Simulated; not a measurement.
## Where the states of TiPd₃ lie

```xyz
4
Lattice="3.8200 0.0000 0.0000 0.0000 3.8200 0.0000 0.0000 0.0000 3.8200" Properties=species:S:1:pos:R:3 pbc="T T T"
Ti    0.0000    0.0000    0.0000
Pd    0.0000    1.9100    1.9100
Pd    1.9100    0.0000    1.9100
Pd    1.9100    1.9100    0.0000
```

The geometry is COD entry 1522883, unchecked; take it as a test cell.

Spin polarisation is left out, and whether a magnetic state lies lower isn't shown here.

The calculation used DFT, PBE, all-electron LAPW, scalar-relativistic.

Settings: a Γ-centred 11×11×11 k mesh, Fermi–Dirac smearing of 0.05 eV, basis error target 1 meV/atom, no spin polarisation.

States per eV and cell, averaged over 0.4 eV, from -8.2 to 6.8 eV, with energies (bin centres) from the Fermi level; empty bins are left out. The partial columns, the largest 4 alone, are projections on Löwdin-orthogonalised atomic shells (those that the program's projection atoms carry: the occupied ones and, for some elements, an empty d or f shell; other empty shells have no column), summed over atoms of an element. Weights on diffuse s and p shells depend on that basis and aren't pure angular character.

```
E (eV)  total  Pd 4d  Ti 3d  Ti 4s  Pd 4s
  -8.1   0.12   0.00   0.00   0.10   0.01
  -7.7   0.24   0.01   0.00   0.21   0.01
  -7.3   0.35   0.02   0.00   0.29   0.01
  -6.9   0.51   0.08   0.01   0.36   0.02
  -6.5   1.49   0.84   0.06   0.43   0.02
  -6.1   5.53   4.34   0.45   0.40   0.03
  -5.7   8.90   7.44   0.69   0.51   0.03
  -5.3   7.24   6.43   0.50   0.13   0.01
  -4.9   5.32   4.91   0.28   0.02   0.00
  -4.5   5.88   5.36   0.33   0.05   0.00
  -4.1   5.74   5.12   0.29   0.14   0.00
  -3.7   5.82   5.15   0.28   0.12   0.00
  -3.3   8.58   7.47   0.81   0.06   0.00
  -2.9   7.20   5.96   0.71   0.04   0.00
  -2.5   7.01   6.06   0.59   0.04   0.00
  -2.1   3.90   3.32   0.31   0.09   0.00
  -1.7   3.83   2.55   0.63   0.39   0.00
  -1.3   4.16   2.83   0.76   0.29   0.00
  -0.9   2.45   1.80   0.36   0.08   0.00
  -0.5   0.39   0.11   0.14   0.02   0.00
  -0.1   0.56   0.08   0.39   0.00   0.00
   0.3   8.27   1.39   6.03   0.06   0.00
   0.7   7.23   1.51   5.06   0.12   0.00
   1.1   4.05   0.85   2.49   0.08   0.00
   1.5   3.03   0.44   1.60   0.09   0.00
   1.9   1.34   0.15   0.55   0.02   0.00
   2.3   0.83   0.06   0.22   0.01   0.00
   2.7   0.60   0.04   0.14   0.02   0.00
   3.1   0.78   0.05   0.18   0.08   0.00
   3.5   1.43   0.07   0.27   0.09   0.00
   3.9   1.36   0.05   0.19   0.05   0.00
   4.3   1.07   0.03   0.11   0.03   0.00
   4.7   0.97   0.03   0.08   0.02   0.00
   5.1   0.93   0.02   0.06   0.01   0.00
   5.5   0.79   0.01   0.04   0.01   0.00
   5.9   0.69   0.01   0.03   0.00   0.00
   6.3   0.60   0.01   0.02   0.00   0.00
   6.7   0.44   0.00   0.01   0.00   0.00
```

**Question.** Which of the resolved shells contributes most within 0.3 eV of the Fermi level?

**Answer.** Ti 3d, with 74 % of all states there; Pd 4d follows with 15 %.

**Question.** Where is the centre of the filled Pd 4d states between -14 eV and the top of the filled states?

**Answer.** -3.89 eV from the Fermi level.

Cost: the run behind this (4 atoms in its input) took 48 s on one thread (processor not recorded). The command was `dft run input.yaml --threads 1 --pin off --max-ram 3072MiB --backend cpu --events-out ev --progress --plain --runs-dir out`. The program was a development build.
